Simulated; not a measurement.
# ThS: energy and pressure over a range of volumes

An exercise on one series of results from a longer session: the logs are not shown, and one member is left open.

Program: an electronic-structure code. Level of theory: DFT LDA, scalar-relativistic. These are calculated values, not measurements.

### The system as given

The structure is cubic, space group Fm-3m (No. 225). The conventional cell has a = 5.723 Å, b = 5.723 Å, c = 5.723 Å, α = 90.00°, β = 90.00°, γ = 90.00°. Th (site symmetry m-3m) is surrounded by 6 S at 2.86 Å. S (site symmetry m-3m) has 6 Th at 2.86 Å as nearest neighbours.

Structure file:

```
Th S
1.0
     0.00000    2.86133    2.86133
     2.86133    0.00000    2.86133
     2.86133    2.86133    0.00000
Th S
1 1
Direct
  0.50000 0.50000 0.50000
  0.00000 0.00000 0.00000
```

The cell is one relaxed in the Materials Project, used as it stands.

Atoms are numbered in the order of the input: Th1, S2.

Set-up of the first run:

Input file input.yaml:

```yaml
crystal:
  lattice:
    - [0.0, 2.803414019, 2.803414019]
    - [2.803414019, 0.0, 2.803414019]
    - [2.803414019, 2.803414019, 0.0]
  atoms:
    - { symbol: Th, position: [0.5, 0.5, 0.5] }
    - { symbol: S, position: [0.0, 0.0, 0.0] }
kpoints:
  mp_grid: { grid: [10, 10, 10] }
scf:
  occupations: { method: fermi_dirac, width: 0.05 }
hamiltonian:
  xc: lda
  pseudopotentials: { kind: all_electron, lapw: { basis_error: 0.00025 } }
output:
  forces: true
  stress: true
  eigenvalues: true
```

Among the steps run: Volume × 0.9405, LAPW; Volume × 0.9405, PAW; Volume × 0.9405, crystal datasets; Volume × 0.97, LAPW; Volume × 0.97, PAW; Volume × 1.03, LAPW; Volume × 1.03, PAW; Volume × 1.06, LAPW; Volume × 1.06, PAW; Volume × 1.06, crystal datasets.

One table of the session follows, with a row left open; its other results are not shown here.

It belongs to the step «The equation of state». 

| method | volume (Å³/atom) | pressure (GPa) |
| --- | --- | --- |
| LAPW | 22.032 | 1.56 |
| LAPW | 22.723 | -2.57 |
| LAPW | 23.426 | -6.11 |
| LAPW | 24.129 | -9.08 |
| LAPW | 24.832 | -11.56 |
| PAW | 22.032 | 1.49 |
| PAW | 22.723 | -2.64 |
| PAW | 23.426 | -6.17 |
| PAW | 24.129 | -9.14 |
| PAW | 24.832 | ? |
| crystal datasets | 22.032 | 1.56 |
| crystal datasets | 23.426 | -6.11 |
| crystal datasets | 24.832 | -11.56 |

Q: Estimate the row for PAW, 24.832 from the others.

**Answer.** pressure (GPa): -11.62. In the column «pressure (GPa)» it is the lowest.

Caveats from the session: Warnings in the runs' records: gradients without spin orbit, crystal datasets made.

Time and hardware: 13 timed runs behind this (inputs of 2 atoms) took 3.6 to 19 s of wall time each (median 10 s), on one thread (processor not recorded). The program was a development build.
